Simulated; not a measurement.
LiMnAs:

```
As Mn Li
1.0
     4.26300    0.00000    0.00000
     0.00000    4.26300    0.00000
     0.00000    0.00000    6.17900
As Mn Li
2 2 2
Direct
  0.50000 0.00000 0.24200
  0.00000 0.50000 0.75800
  0.50000 0.50000 0.00000
  0.00000 0.00000 0.00000
  0.50000 0.50000 0.50000
  0.00000 0.00000 0.50000
```

Base run:

```yaml
Program: an electronic-structure code
Functional: PBE
Potentials_or_basis: built-in PAW
Cutoff: "420 eV (not typed: the program's choice for these potentials)"
k_mesh: 5 × 5 × 4
Occupations: fermi-dirac, width 0.05 eV
Spin: non-collinear spin, ferromagnetic start, spin-orbit coupling
Starting_moments: "[[0.0, 0.0, 0.0], [0.0, 0.0, 0.0], [2.309, 2.309, 2.309], [2.309, 2.309, 2.309], [0.0, 0.0, 0.0], [0.0, 0.0, 0.0]] μB"
```

Its results: band gap on the k mesh none (metal or under the smearing width); pressure -1.9 GPa; net moment 8.40 μB per cell; largest force 0.445 eV/Å.

**Question.** The run is repeated on the same cell with these changes: functional from PBE to PBEsol; moments at the start from [0.0, 0.0, 0.0, 0.0, 0.0, 0.0, 2.31, 2.3 to [0.0, 0.0, 0.0, 0.0, 0.0, 0.0, 0.0, 0.0,. What comes out?

**Answer.** Band gap on the k mesh none (metal or under the smearing width); pressure -4.4 GPa; net moment 8.36 μB per cell; largest force 0.734 eV/Å.

Caveats: only a ferromagnetic start was run, and an antiferromagnetic order may lie lower in energy; the thresholds are loose for stress; the PAW data sets come from PBE, with cores solved anew for the run's functional, which leaves a small shift of forces and pressure (some runs).

Wall times with 6 atoms in the input: PBE band structure with spin-orbit coupling, 92 s on 2 threads of AMD EPYC 9R45 (Zen 5); PBEsol band structure with spin-orbit coupling, 2.4 min on 2 threads of Intel Xeon Platinum 8175M (Skylake/Cascade Lake). Launch command: `dft run input.yaml --threads 2 --pin off --max-ram 5632MiB --backend cpu --events-out ev --progress --plain --runs-dir out`. Each time covers all that its run computed. The hosts were shared with other jobs. The program was a development build.
